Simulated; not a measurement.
# Co4N (Pm-3m): equation of state

The task here is to estimate one member of a computed series from the others.

Computed with an electronic-structure code (DFT PBE, scalar-relativistic, plane waves, PAW, unless a step's input says otherwise).

Spin polarisation is switched off on purpose; where the compound carries moments, volume, stiffness and gap are then not the real material's.

### The structure to begin with

Symmetry: Pm-3m, No. 221, cubic system. The conventional cell has a = 3.678 Å, b = 3.678 Å, c = 3.678 Å, α = 90.00°, β = 90.00°, γ = 90.00°. Co (site symmetry 4/mmm) is surrounded by 2 N at 1.84 Å. Co (site symmetry m-3m) has 12 Co at 2.60 Å as nearest neighbours. N (site symmetry m-3m) is surrounded by 6 Co at 1.84 Å.

Coordinates:

```
CELL_PARAMETERS angstrom
3.67808 0.00000 0.00000
0.00000 3.67808 0.00000
0.00000 0.00000 3.67808
ATOMIC_POSITIONS crystal
Co 0.50000 0.00000 0.00000
Co 0.00000 0.50000 0.00000
Co 0.00000 0.00000 0.50000
Co 0.50000 0.50000 0.50000
N 0.00000 0.00000 0.00000
```

This cell comes from an earlier session at PBE: 9.952 Å³/atom at -0.01 GPa, on a 10×10×10 mesh.

Volume factors to run: 0.980, 1.020, 0.960, 1.040.

The first run:

File input.yaml:

```yaml
crystal:
  lattice:
    - [3.6533916732, 0.0, 0.0]
    - [0.0, 3.6533916732, 0.0]
    - [0.0, 0.0, 3.6533916732]
  atoms:
    - { symbol: Co, position: [0.5, 0.0, 0.0] }
    - { symbol: Co, position: [0.0, 0.5, 0.0] }
    - { symbol: Co, position: [0.0, 0.0, 0.5] }
    - { symbol: Co, position: [0.5, 0.5, 0.5] }
    - { symbol: "N", position: [0.0, 0.0, 0.0] }
basis:
  ecutwfc: 420
  ecutrho_ratio: 4
kpoints:
  mp_grid: { grid: [10, 10, 10] }
hamiltonian:
  xc: pbe
scf:
  occupations: { method: gaussian, width: 0.05 }
output:
  forces: true
  stress: true
  eigenvalues: true
```

On the command line:

```console
dft run input.yaml --threads 1 --pin off --max-ram 2560MiB --backend cpu --events-out ev --progress --plain --runs-dir out
```

Steps of the session up to this table: Volume × 0.980; Scaling the volume by 1.020; Volume × 0.960; At 1.040 of the relaxed volume.

One table of the session follows, with a row left open; its other results are not shown here.

| volume (Å³/atom) | energy (meV/atom) | pressure (GPa) |
| --- | --- | --- |
| 9.554 | 13.25 | 11.21 |
| 9.753 | ? | ? |
| 9.952 | 0.00 | -0.01 |
| 10.151 | 3.06 | -4.74 |
| 10.350 | 11.69 | -8.95 |

**Question.** Estimate the row for volume (Å³/atom) = 9.753.

Worked estimate for «energy (meV/atom)». A straight line through the neighbours (9.554, 13.25) and (9.952, 0.00) gives 13.25 + (0.00 − 13.25) × (9.753 − 9.554) / (9.952 − 9.554) = 6.62; a parabola fitted to 3 rows on both sides gives 3.40.

As computed: energy (meV/atom): 3.14; pressure (GPa): 5.28. In «energy (meV/atom)» the line misses by +3.48 and the parabola by +0.26.

volume (Å³/atom), energy (meV/atom) and a bar:
```
     9.55       13.2 ##############################
     9.75        3.1 #######
     9.95        0.0 
    10.15        3.1 #######
    10.35       11.7 ##########################
```

Time and hardware: 5 of the runs behind this (inputs of 5 atoms) took 6.8 to 86 s of wall time each (median 7.6 s), on one thread of Intel Xeon at 2.7 GHz. The hosts were shared, and the program was a development build.
